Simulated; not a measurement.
The system is MgSi.

```
CELL_PARAMETERS angstrom
5.33040 -1.48281 0.00000
5.33040 1.48281 0.00000
-1.65271 0.00000 4.48063
ATOMIC_POSITIONS crystal
Si 0.34752 0.34752 0.15837
Si 0.65248 0.65248 0.84163
Mg 0.10579 0.10579 0.31405
Mg 0.89421 0.89421 0.68595
```

The cell comes from a database or a generator and needn't be the stable form of this composition.

| Item | Value |
| --- | --- |
| Program | unnamed code |
| Task | single point |
| Functional | PBEsol |
| Potentials or basis | all-electron LAPW, scalar-relativistic |
| Cutoff | 165 eV (chosen from the basis error) |
| Basis error allowed | 0.001 eV/atom |
| k mesh | 9 × 9 × 6 |
| Occupations | fermi-dirac, width 0.05 eV |
| Spin | no spin polarisation |

On this cell: pressure -1.0 GPa; largest force 0.177 eV/Å; band gap on the k mesh none (metal or under the smearing width).

The same run follows on a disturbed copy (atoms moved at random, drawn with an rms of 0.05 Å):

```
CELL_PARAMETERS angstrom
5.33040 -1.48281 0.00000
5.33040 1.48281 0.00000
-1.65271 0.00000 4.48063
ATOMIC_POSITIONS crystal
Si 0.35288 0.34704 0.16108
Si 0.66578 0.64254 0.85464
Mg 0.09876 0.11284 0.32227
Mg 0.90743 0.89538 0.68859
```

Q: What does the disturbed cell give?

A: The energy (extrapolated to zero smearing) moves by +2.7 meV/atom; pressure -0.9 GPa; largest force 0.260 eV/Å; band gap on the k mesh none (metal or under the smearing width).

Forces in eV/Å, atoms in the order of the input:
```
Si  -0.139 -0.001 -0.164
Si   0.244  0.067  0.058
Mg   0.108 -0.072  0.053
Mg  -0.214  0.005  0.053
```

Stress tensor (GPa, compression positive):
```
-2.81 -0.05 -0.41
-0.05  2.16  0.10
-0.41  0.10 -1.96
```

Time and hardware: of two timed runs behind this (PBEsol single point; inputs of 4 atoms), the shorter took 16 s of wall time and the longer 52 s, on 2 threads of Arm Neoverse V2. Launch command: `dft run input.yaml --threads 2 --pin off --max-ram 8192MiB --backend cpu --events-out ev --progress --plain --runs-dir out`. The hosts were shared, so the times are rough. The program was a development build.
